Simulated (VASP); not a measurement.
# SiC (Moissanite 3C) (F-43m) in VASP: a run that goes wrong, beside a sound one

A flawed run on SiC (Moissanite 3C) and a sound one for comparison.

Everything below comes from runs of VASP 6.6.1. Logs are shortened: lines on timing, memory, paths and dates and some standing lists are left out, and cuts for length are marked.

**1. Starting point**

It takes space group F-43m (No. 216, cubic). The conventional cell has a = 4.358 Å, b = 4.358 Å, c = 4.358 Å, α = 90.00°, β = 90.00°, γ = 90.00°. Si (site symmetry -43m) has 4 C at 1.89 Å as nearest neighbours. C (site symmetry -43m) is surrounded by 4 Si at 1.89 Å.

**2. A run with an altered input**

File INCAR:

```
SYSTEM = SiC
PREC = Accurate
ENCUT = 600
EDIFF = 1E-6
ISMEAR = -1
SIGMA = 0.05
LREAL = .False.
LASPH = .True.
NELM = 94
ALGO = Normal
ISIF = 3
LWAVE = .False.
LCHARG = .False.
IBRION = 3
NSW = 30
EDIFFG = -0.01
POTIM = 5.0
```

File KPOINTS:

```
regular mesh
0
Gamma
  10 10 10
  0 0 0
```

File POSCAR:

```
SiC
1.0
    0.0000000000      2.1790000000      2.1790000000
    2.1790000000      0.0000000000      2.1790000000
    2.1790000000      2.1790000000      0.0000000000
Si C
1 1
Direct
    0.0000000000      0.0000000000      0.0000000000
    0.7500000000      0.7500000000      0.7500000000
```

Potentials or basis: VASP PAW LDA potentials, release 64 (Si, C).

Launch:

```sh
> cat potpaw_LDA.64/Si/POTCAR potpaw_LDA.64/C/POTCAR > POTCAR
> mpirun -np 1 vasp_std > vasp.out
```

OUTCAR:

```text
SYSTEM = SiC
   PREC = Accurate
   ENCUT = 600
   EDIFF = 1E-6
   ISMEAR = -1
   LREAL = .False.
   LASPH = .True.
   NELM = 94
   ISIF = 3
   IBRION = 3
[... 140 lines left out ...]
   LASPH  =      T    aspherical Exc in radial PAW
   ENCUT  =  600.0 eV  44.10 Ry    6.64 a.u.   6.15  6.15  6.15*2*pi/ulx,y,z
   NELM   =     94;   NELMIN=  2; NELMDL= -5     # of ELM steps
   EDIFF  = 0.1E-05   stopping-criterion for ELM
   LREAL  =      F    real-space projection
   EDIFFG = -.1E-01   stopping-criterion for IOM
   NSW    =     30    number of steps for IOM
   IBRION =      3    ionic relax: 0-MD 1-quasi-New 2-CG
   NFREE  =      0    steps in history (QN), initial steepest desc. (CG)
   ISIF   =      3    stress and relaxation
[... 314 lines left out ...]

 [... further k-points ...]

------------------------ aborting loop because EDIFF is reached ----------------------------------------

  FORCE on cell =-STRESS in cart. coord.  units (eV):
  Direction    XX          YY          ZZ          XY          YZ          ZX
  --------------------------------------------------------------------------------------
[... 301 lines left out ...]

 [... further k-points ...]

------------------------ aborting loop because EDIFF is reached ----------------------------------------

  FORCE on cell =-STRESS in cart. coord.  units (eV):
  Direction    XX          YY          ZZ          XY          YZ          ZX
  --------------------------------------------------------------------------------------
[... 310 lines left out ...]

 [... further k-points ...]

------------------------ aborting loop because EDIFF is reached ----------------------------------------

  FORCE on cell =-STRESS in cart. coord.  units (eV):
  Direction    XX          YY          ZZ          XY          YZ          ZX
  --------------------------------------------------------------------------------------
[... 13 lines left out ...]

 POSITION                                       TOTAL-FORCE (eV/Angst)
 -----------------------------------------------------------------------------------
      0.00000     -0.00000      0.00000         0.000000      0.000000      0.000000
     62.51422     62.51422     62.51422        -0.000000     -0.000000     -0.000000
 -----------------------------------------------------------------------------------
    total drift:                                0.003006      0.003006      0.005174

  FREE ENERGIE OF THE ION-ELECTRON SYSTEM (eV)
  ---------------------------------------------------
  free  energy   TOTEN  =       160.6549791311 eV

  energy  without entropy=      160.9932395116  energy(sigma->0) =      160.82410932
```

On the terminal:

```text
POSCAR found type information on POSCAR SiC
 POSCAR found :  2 types and       2 ions
[... 67 lines left out ...]

1
```

It took 19 s on 1 thread of Intel Xeon 6975P-C (Granite Rapids), shared host.

The program failed during the run. What is wrong with the input: ionic step far too long (POTIM = 5; IBRION = 3).

**3. Relaxation of cell and atoms, LDA**

File INCAR:

```
SYSTEM = SiC
PREC = Accurate ; ENCUT = 600
EDIFF = 1E-6 ; ISMEAR = -1
SIGMA = 0.05 ; LREAL = .FALSE.
LASPH = .TRUE. ; NELM = 60
ALGO = Normal ; ISIF = 3
LWAVE = .FALSE. ; LCHARG = .FALSE.
IBRION = 2 ; NSW = 60
EDIFFG = -0.01
```

File KPOINTS:

```
regular mesh
0
G
  10 10 10
  0 0 0
```

POSCAR is that of step 2.

Potentials or basis: VASP PAW LDA potentials, release 64 (Si, C).

Launch:

```sh
> cat potpaw_LDA.64/Si/POTCAR potpaw_LDA.64/C/POTCAR > POTCAR
> mpirun -np 1 vasp_std > vasp.out
```

It took 9.6 s on 1 thread of Intel Xeon 6975P-C (Granite Rapids), shared host; peak memory 0.14 GiB.

The run converged. Its results:

| Quantity | Value |
| --- | --- |
| Free energy | -16.6451 eV |
| Relaxed volume | 10.15 Å³/atom |
| Relaxed cell | a = 3.062 Å, b = 3.062 Å, c = 3.062 Å, α = 60.00°, β = 60.00°, γ = 60.00° |
| Space group after relaxing (to 0.05 Å) | F-43m (No. 216) |
| Energy gained by relaxing | 2.6 meV/atom |
| Ionic steps | 3 |
| Pressure after relaxing | 0.0 GPa |
| Band gap on the k mesh | 1.29 eV, indirect (least direct gap 4.52 eV) |

Step by step:
| step | energy change (eV) | largest force (eV/Å) | pressure (GPa) | volume (Å³) |
| --- | --- | --- | --- | --- |
| 1 | 0.0000 | 0.0000 | -4.18 | 20.69 |
| 2 | 0.0009 | 0.0000 | 4.83 | 19.89 |
| 3 | -0.0052 | 0.0000 | -0.02 | 20.30 |

Final structure:
```cif
data_structure
_symmetry_space_group_name_H-M 'P 1'
_symmetry_Int_Tables_number 1
_cell_length_a 3.0622
_cell_length_b 3.0622
_cell_length_c 3.0622
_cell_angle_alpha 60.000
_cell_angle_beta 60.000
_cell_angle_gamma 60.000
_cell_volume 20.30
loop_
_atom_site_label
_atom_site_type_symbol
_atom_site_fract_x
_atom_site_fract_y
_atom_site_fract_z
_atom_site_occupancy
Si1 Si 0.00000 0.00000 0.00000 1
C1 C 0.75000 0.75000 0.75000 1
```

Levels at points of the mesh, in eV from the valence-band top:
```
           k point  band 1  band 2  band 3  band 4  band 5  band 6  band 7  band 8
(0.00, 0.00, 0.00)  -15.46    0.00    0.00    0.00    6.52    7.32    7.32    7.32
(0.50, 0.00, 0.00)  -11.77   -8.66   -1.06   -1.06    5.56    7.21    7.21   10.02
(0.50, 0.50, 0.00)  -10.27   -7.87   -3.23   -3.23    1.29    4.26   14.05   14.05
```

A k mesh can miss the band edges. Zero-point motion and thermal expansion aren't in these numbers.
